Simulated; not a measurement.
InPt3 (Yixunite) under changes of volume

One of the cells (15.856 Å³/atom); the others are scaled copies at fixed shape and fractional positions:

```
Pt In
1.0
     3.98800    0.00000    0.00000
     0.00000    3.98800    0.00000
     0.00000    0.00000    3.98800
Pt In
3 1
Direct
  0.50000 0.00000 0.50000
  0.00000 0.50000 0.50000
  0.50000 0.50000 0.00000
  0.00000 0.00000 0.00000
```

| Property | Result |
| --- | --- |
| Program | unnamed code |
| Functional | PBE |
| Potentials or basis | built-in PAW |
| Cutoff | 420 eV (not typed: the program's choice for these potentials) |
| k mesh | 7 × 7 × 7 |
| Occupations | fermi-dirac, width 0.05 eV |
| Spin | no spin polarisation |

```tsv
volume (Å³/atom)	energy over the lowest point (meV/atom)	pressure (GPa)
14.905	132.46	28.2
15.222	83.44	21.5
15.539	47.04	15.5
15.856	21.82	10.2
16.174	6.53	5.5
16.491	0.00	1.3
16.808	?	?
```

What does the run at 16.808 Å³/atom give?

Energy over the lowest point 1.25 meV/atom; pressure -2.4 GPa.

Worked out: A Birch-Murnaghan fit of order 3 (a polynomial in V^(-2/3)) to the other rows has its minimum at 16.59 Å³/atom, just outside them, with B0 = V·E''(V) = 197 GPa and B' = 5.4. It gives 1.26 meV/atom at 16.808 Å³/atom, against the run's 1.25, and -dE/dV = -2.4 GPa, against -2.4.

Energies are extrapolated to zero smearing.

Run times: 7 timed runs behind this (PBE single point; inputs of 4 atoms) took 1.7 to 2.4 s of wall time each (median 1.8 s), on 2 threads of Arm Neoverse V1. Launch command: `dft run input.yaml --threads 2 --pin off --max-ram 5120MiB --backend cpu --events-out ev --progress --plain --runs-dir out`. The hosts were shared, so the times are rough. The program was a development build.
